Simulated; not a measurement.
A series in volume scale on ZrRu

Results calculated with an electronic-structure code, not measured. Periodic Kohn-Sham DFT of a crystal at fixed atoms, scaled to volume_scale times the given cell; pressure positive in compression, energy less spherical unpolarised free atoms, largest_vzz the field gradient of largest size among the nuclei.

The cell before it is scaled or strained (space group Pm-3m, No. 221):
```
ZrRu
1.0
      3.2500     0.0000     0.0000
      0.0000     3.2500     0.0000
      0.0000     0.0000     3.2500
Zr Ru
1 1
Direct
  0.50000 0.50000 0.50000
  0.00000 0.00000 0.00000
```

Settings of every row: method frozen-core PAW; functional PBEsol; relativity scalar; k mesh 13x13x13; filling fermi-dirac; smearing width 0.08 eV; wave cutoff 420 eV; paw set soft_2.

Atom start moment: 0 on all atoms.

Limits: PAW files made with PBE.

```csv
row,volume scale,V (Å³/atom),pressure (GPa)
1,0.94,16.134,9.947
2,0.96,16.478,5.117
3,0.98,16.821,0.763
4,0.99,16.992,-1.249
5,1,17.164,-3.159
6,1.01,17.336,?
7,1.02,17.507,-6.689
8,1.04,17.851,-9.864
9,1.06,18.194,-12.718
```

Question: what pressure should row 6 give?

Worked fit of pressure. Take u = (V_r/V)^(2/3) − 1 with V_r = 17.078 Å³ an atom, which is twice the finite (Eulerian) strain; such expansions in the strain, on which the Birch-Murnaghan equation of state is built, carry the rest volume and the bulk modulus. The shown rows have u = 0.03864, 0.02413, 0.01016, 0.00337, -0.00334, -0.0164, -0.02908, -0.04132. Least squares give pressure = −2.2138 + 285.412 × u + 758.19 × u² GPa; a straight line predicts inner rows, each left out in turn, worse (root mean square 0.39 against 0.0059 GPa). The rows lie off it by 0.000, 0.002, -0.001, -0.006, 0.000, 0.002, 0.008, -0.005 (root mean square 0.0041 GPa). The pressure vanishes at u = 0.0076, or V = 16.89 Å³ an atom, and there the bulk modulus at fixed shape and fractions is B = −V dP/dV = (2/3)(1 + u) dP/du = 199 GPa. The withheld row has u = -0.00995, so the fit gives −2.2138 + 285.412 × (-0.00995) + 758.19 × (-0.00995)² = -4.979 GPa.

The calculation gave -4.97 GPa. The fit lies 0.009 GPa (0.04 % of the column's range) below it; its largest miss of a shown row is 0.008 GPa.

Timing: 9 timed runs behind this (inputs of 2 atoms) took 4 to 10 s of wall time each (median 5.6 s), on one thread of Intel Xeon 6975P-C (Granite Rapids) or Intel Xeon Platinum 8488C (Sapphire Rapids). Launch command: `dft run input.yaml --threads 1 --pin off --max-ram 3072MiB --backend cpu --events-out ev --progress --plain --runs-dir out`. The hosts were shared with other jobs. The program was a development build.
